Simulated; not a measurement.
An elastic constant from a strain scan in SiNi3

These are results of an electronic-structure code, DFT PBEsol, scalar-relativistic, plane waves, PAW, not measurements. Cutoff 420 eV, Γ-centred 14×14×14 k-points, Gaussian smearing of 0.15 eV. No spin polarisation. A magnetic state may lie lower. Energies are free energies at this smearing, counted from the undisturbed cell; pressure is positive in compression.

The undisturbed cell (relaxed at this level; it needn't be the usual structure):

```xyz
4
Lattice="3.4612 0.0000 0.0000 0.0000 3.4612 0.0000 0.0000 0.0000 3.4612" Properties=species:S:1:pos:R:3 pbc="T T T"
Si    0.0000    0.0000    0.0000
Ni    0.0000    1.7306    1.7306
Ni    1.7306    0.0000    1.7306
Ni    1.7306    1.7306    0.0000
```

The cell is strained by ε times the Voigt pattern (0, 0, 0, 0, 1, 0) (xx, yy, zz, yz, xz, xy; engineering shear) with fractional coordinates fixed. The cell holds 4 atoms in V0 = 41.47 Å³. The stress column is τ = (1/V0) dE/dε, got from the stress tensor σ (compression positive) at each point as −det(1 + εP) σ : P(1 + εP)⁻¹, with P the pattern as a tensor.

| ε | ΔE (meV/atom) | τ (GPa) |
| --- | --- | --- |
| -0.0525 | 13.256 | -7.861 |
| -0.0450 | 9.721 | -6.713 |
| -0.0375 | 6.740 | -5.576 |
| -0.0300 | 4.308 | -4.449 |
| -0.0225 | 2.421 | -3.330 |
| -0.0150 | 1.075 | -2.217 |
| -0.0075 | 0.269 | -1.107 |
| 0.0000 | 0.000 | 0.000 |
| 0.0075 | 0.269 | 1.107 |
| 0.0150 | 1.075 | 2.217 |
| 0.0225 | 2.421 | 3.330 |
| 0.0300 | 4.308 | 4.449 |
| 0.0375 | 6.740 | 5.576 |
| 0.0450 | 9.721 | 6.713 |
| 0.0525 | 13.256 | 7.861 |
| 0.0600 | ? | ? |

Question: Which combination of elastic constants does this scan measure, and how large is it?

Answer: For small ε, τ = τ0 + Kε with K = pᵀCp, which for this pattern is C44 in the cubic axes. The parabola through τ at ε = -0.0075, 0 and 0.0075 has slope K = 148 GPa at zero. The energies per cell, E = NΔE, of the same two points give K = 2[E(ε₊)/ε₊ − E(ε₋)/ε₋]/[(ε₊ − ε₋)V0] = 148 GPa, in agreement.

Question: Predict the withheld row at ε = 0.0600 from the harmonic law, and compare.

Answer: ΔE = V0(τ0 ε + Kε²/2)/N = 17.198 meV/atom and τ = 8.86 GPa. The calculation gives 17.352 meV/atom and 9.02 GPa, a miss of 0.9 % of the harmonic energy, so the harmonic law still holds here.

In a metal these slopes depend on the k mesh and the smearing.

Cost: 9 runs of about 5 core-minutes in all, on Intel Xeon Platinum 8259CL (Skylake/Cascade Lake) (shared hosts).